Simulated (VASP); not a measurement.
# InRh (Pm-3m) in VASP: reference runs, part 2 of 2

VASP 6.6.1.

**4. Equation of state, PBE, 15.34 Å³/atom (volume scaled by 0.94)**

INCAR

```
SYSTEM = InRh
PREC     = Accurate       ! precision mode
ENCUT    = 520            ! plane-wave cutoff, eV
EDIFF    = 1E-7           ! SCF threshold, eV
ISMEAR   = -1             ! smearing method
SIGMA    = 0.05           ! smearing width, eV
LREAL    = .FALSE.        ! projectors in reciprocal space
LASPH    = .TRUE.         ! aspherical terms in the spheres
NELM     = 100            ! most SCF steps
ALGO     = Normal         ! electronic algorithm
ISIF     = 2              ! what is computed and relaxed
LWAVE    = .FALSE.        ! write WAVECAR
LCHARG   = .FALSE.        ! write CHGCAR
GGA      = PE             ! functional
NBANDS   = 21             ! bands
```

KPOINTS

```
Automatic mesh
0
G
  8 8 8
  0 0 0
```

POSCAR

```
InRh
1.0
    3.1307572035      0.0000000000      0.0000000000
    0.0000000000      3.1307572035      0.0000000000
    0.0000000000      0.0000000000      3.1307572035
In Rh
1 1
Direct
    0.5000000000      0.5000000000      0.5000000000
    0.0000000000      0.0000000000      0.0000000000
```

Run with:

```bash
$ cat potpaw_PBE.64/In_d/POTCAR potpaw_PBE.64/Rh_pv/POTCAR > POTCAR
$ mpirun -np 1 vasp_std > vasp.out
```

It converged, with:

```yaml
Free_energy: -10.4335 eV
Pressure: 19.7 GPa
Band_gap_on_the_k_mesh: none (metal or under the smearing width)
```

**5. Equation of state, PBE, 15.67 Å³/atom (volume scaled by 0.96)**

INCAR

```
ALGO = Normal
EDIFF = 1E-7
ENCUT = 520
GGA = PE
ISIF = 2
ISMEAR = -1
LASPH = T
LCHARG = F
LREAL = F
LWAVE = F
NBANDS = 21
NELM = 100
PREC = Accurate
SIGMA = 0.05
```

KPOINTS

```
k-points
0
Gamma
  8 8 8
```

POSCAR

```
InRh
1.0
    3.1528055158      0.0000000000      0.0000000000
    0.0000000000      3.1528055158      0.0000000000
    0.0000000000      0.0000000000      3.1528055158
In Rh
1 1
Direct
    0.5000000000      0.5000000000      0.5000000000
    0.0000000000      0.0000000000      0.0000000000
```

Run with:

```bash
$ cat potpaw_PBE.64/In_d/POTCAR potpaw_PBE.64/Rh_pv/POTCAR > POTCAR
$ mpirun -np 1 vasp_std > vasp.out
```

Hardware: 1 thread of Intel Xeon Platinum 8488C (Sapphire Rapids), shared host.

Results (log left out):

```
Free energy            : -10.5039 eV
Pressure               : 14.8 GPa
Band gap on the k mesh : none (metal or under the smearing width)
```

**6. Equation of state, PBE, 16.00 Å³/atom (volume scaled by 0.98)**

INCAR

```
PREC = Accurate ; ENCUT = 520
EDIFF = 1E-7 ; ISMEAR = -1
SIGMA = 0.05 ; LREAL = F
LASPH = T ; NELM = 100
ALGO = Normal ; ISIF = 2
LWAVE = F ; LCHARG = F
GGA = PE ; NBANDS = 21
```

KPOINTS

```
regular mesh
0
Gamma
  8 8 8
```

POSCAR

```
InRh
1.0
    3.1745496893      0.0000000000      0.0000000000
    0.0000000000      3.1745496893      0.0000000000
    0.0000000000      0.0000000000      3.1745496893
In Rh
1 1
Direct
    0.5000000000      0.5000000000      0.5000000000
    0.0000000000      0.0000000000      0.0000000000
```

Potentials or basis: VASP PAW PBE potentials, release 64 (In_d, Rh_pv).

Run with:

```bash
$ cat potpaw_PBE.64/In_d/POTCAR potpaw_PBE.64/Rh_pv/POTCAR > POTCAR
$ mpirun -np 1 vasp_std > vasp.out
```

Results (log left out):

```yaml
Free_energy: -10.5555 eV
Pressure: 10.4 GPa
Band_gap_on_the_k_mesh: none (metal or under the smearing width)
```

**7. Equation of state, PBE, 16.65 Å³/atom (volume scaled by 1.02)**

INCAR

```
SYSTEM = InRh
PREC = Accurate ; ENCUT = 520
EDIFF = 1E-7 ; ISMEAR = -1
SIGMA = 0.05 ; LREAL = .False.
LASPH = .True. ; NELM = 80
ALGO = Normal ; ISIF = 2
LWAVE = .False. ; LCHARG = .False.
GGA = PE ; NBANDS = 21
```

KPOINTS

```
regular mesh
0
Gamma
  8 8 8
  0 0 0
```

POSCAR

```
InRh
1.0
    3.2171661798      0.0000000000      0.0000000000
    0.0000000000      3.2171661798      0.0000000000
    0.0000000000      0.0000000000      3.2171661798
In Rh
1 1
Direct
    0.5000000000      0.5000000000      0.5000000000
    0.0000000000      0.0000000000      0.0000000000
```

Run with:

```bash
$ cat potpaw_PBE.64/In_d/POTCAR potpaw_PBE.64/Rh_pv/POTCAR > POTCAR
$ mpirun -np 1 vasp_std > vasp.out
```

Results (log left out):

- Free energy: -10.6098 eV
- Pressure: 3.0 GPa
- Band gap on the k mesh: none (metal or under the smearing width)

**8. Equation of state, PBE, 16.98 Å³/atom (volume scaled by 1.04)**

INCAR

```
ALGO = Normal
EDIFF = 1E-7
ENCUT = 520
GGA = PE
ISIF = 2
ISMEAR = -1
LASPH = T
LCHARG = F
LREAL = F
LWAVE = F
NBANDS = 21
NELM = 80
PREC = Accurate
SIGMA = 0.05
```

KPOINTS

```
k-points
0
Gamma
  8 8 8
```

POSCAR

```
InRh
1.0
    3.2380574546      0.0000000000      0.0000000000
    0.0000000000      3.2380574546      0.0000000000
    0.0000000000      0.0000000000      3.2380574546
In Rh
1 1
Direct
    0.5000000000      0.5000000000      0.5000000000
    0.0000000000      0.0000000000      0.0000000000
```

Run with:

```bash
$ cat potpaw_PBE.64/In_d/POTCAR potpaw_PBE.64/Rh_pv/POTCAR > POTCAR
$ mpirun -np 1 vasp_std > vasp.out
```

It converged, with:

```
Free energy            : -10.6161 eV
Pressure               : 0.0 GPa
Band gap on the k mesh : none (metal or under the smearing width)
```

**9. Equation of state, PBE, 17.30 Å³/atom (volume scaled by 1.06)**

INCAR

```
SYSTEM = InRh
ALGO     = Normal         ! electronic algorithm
EDIFF    = 1E-7           ! SCF threshold, eV
ENCUT    = 520            ! plane-wave cutoff, eV
GGA      = PE             ! functional
ISIF     = 2              ! what is computed and relaxed
ISMEAR   = -1             ! smearing method
LASPH    = .True.         ! aspherical terms in the spheres
LCHARG   = .False.        ! write CHGCAR
LREAL    = .False.        ! projectors in reciprocal space
LWAVE    = .False.        ! write WAVECAR
NBANDS   = 21             ! bands
NELM     = 60             ! most SCF steps
PREC     = Accurate       ! precision mode
SIGMA    = 0.05           ! smearing width, eV
```

KPOINTS

```
k-points
0
Gamma
  8 8 8
  0 0 0
```

POSCAR

```
InRh
1.0
    3.2586825805      0.0000000000      0.0000000000
    0.0000000000      3.2586825805      0.0000000000
    0.0000000000      0.0000000000      3.2586825805
In Rh
1 1
Direct
    0.5000000000      0.5000000000      0.5000000000
    0.0000000000      0.0000000000      0.0000000000
```

Potentials or basis: VASP PAW PBE potentials, release 64 (In_d, Rh_pv).

Run with:

```bash
$ cat potpaw_PBE.64/In_d/POTCAR potpaw_PBE.64/Rh_pv/POTCAR > POTCAR
$ mpirun -np 1 vasp_std > vasp.out
```

Results (log left out):

```yaml
Free_energy: -10.6107 eV
Pressure: -2.8 GPa
Band_gap_on_the_k_mesh: none (metal or under the smearing width)
```

**10. Equation of state, PBE**

Potentials or basis: VASP PAW PBE potentials, release 64 (In_d, Rh_pv).

This step only gathers the single runs of the series.

What came out:

```yaml
Equilibrium_volume: 16.98 Å³/atom
Bulk_modulus: 150 GPa
Pressure_derivative_of_the_bulk_modulus: 5.1
```

Energy against volume, from the lowest point:
```csv
volume (Å³/atom),energy (meV/atom)
15.343,91.34
15.670,56.10
15.996,30.34
16.323,13.01
16.649,3.17
16.976,0.00
17.302,2.71
```

PBE usually gives volumes a little too large and moduli too small. Zero-point motion and thermal expansion aren't in these numbers.

**11. Overview**

```tsv
task	cell	gap on the mesh (eV)	pressure (GPa)
single point	as given	none	6.5
single point	atoms moved at random, drawn with an rms of 0.05 Å	none	6.8
equation of state	as given	-	-
```

Alike in all rows: level PBE; potentials or basis VASP PAW PBE potentials, release 64 (In_d, Rh_pv); no spin polarisation; k mesh 8 × 8 × 8; cutoff (eV) 520; smearing fermi-dirac 0.05 eV.

Total energies depend on the potentials used, so only differences within one code and one set of settings carry meaning.
